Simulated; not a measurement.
Property card for In₃SbTe₂

Computed with an electronic-structure code, DFT PBE, scalar-relativistic, plane waves, PAW.

Cutoff 420 eV; k points 9×9×4 on the computed 6-atom cell (Γ-centred); Gaussian smearing, width 0.10 eV; no spin polarisation.

The structure is relaxed at this level of theory with its symmetry kept. Whether it is the stable form of this composition wasn't checked.

It takes space group P-3m1 (No. 164, trigonal). Conventional cell: a = 4.420 Å, b = 4.420 Å, c = 10.718 Å, α = 90.00°, β = 90.00°, γ = 120.00°. Around In (site symmetry -3m) lie 6 Te at 3.14 Å. In (site symmetry 3m) is surrounded by 3 Sb at 3.05 Å and 3 Te at 3.16 Å. Sb (site symmetry -3m) has 6 In at 3.05 Å as nearest neighbours. Te (site symmetry 3m) has 6 In at 3.14 to 3.16 Å as nearest neighbours.

```json
{"Volume per atom": "30.23 Å³", "Formation energy from the elements' standard states (uncorrected)": "-0.208 eV/atom", "Kohn–Sham band gap": "none (metal)", "Density of states at the Fermi level": "1.66 states/eV per cell", "Löwdin character within 0.5 eV of the Fermi level": "In 5s 26 %, Te 5p 24 %, In 5p 23 %, Sb 5p 22 %", "Bulk modulus": "43 GPa", "Its pressure derivative": "5.1", "Bader charges (e)": "In (1 in the cell) 0.61, In (2 in the cell) 0.53, Sb (1 in the cell) -0.46, Te (2 in the cell) -0.60"}
```

Spin-orbit coupling is left out, which matters for the bands of heavy elements.

Cost: 9 runs of about 13 core-minutes in all, on Arm Neoverse V2 (shared hosts).